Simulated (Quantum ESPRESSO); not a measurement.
Runs of Quantum ESPRESSO 7.5 on Ir2Ru3. The cell holds a slab with vacuum, 5 atoms: a = 2.725 Å, b = 2.725 Å, c = 23.661 Å, α = 90.00°, β = 90.00°, γ = 120.00°. 

```tsv
smearing	gap on the mesh (eV)	largest force (eV/Å)	work function (eV)
fermi-dirac 0.2 eV	none	0.44	5.18
fermi-dirac 0.01 eV	none	0.53	5.17
fermi-dirac 0.025 eV	none	0.52	5.18
fermi-dirac 0.1 eV	none	0.46	(b)
fermi-dirac 0.05 eV	none	(a)	(c)
```

Alike in all rows: task work function; level PBE; potentials or basis PseudoDojo 0.4.1 SR PBE standard; no spin polarisation; cell as given; k mesh 11 × 11 × 1; cutoff (eV) 1143.

Question: Fill in the values left out.

Answer: (a) 0.50; (b) 5.20; (c) 5.19.

A k mesh can miss the band edges, and the runs leave out spin-orbit coupling on Ir, Ru.

A gap of «none» marks a metal or a gap under the smearing width.

Run times: 5 timed runs behind this took 2.9 to 3.1 min of wall time each (median 3.1 min), on 2 MPI ranks of Arm Neoverse V1. The hosts were shared with other jobs.
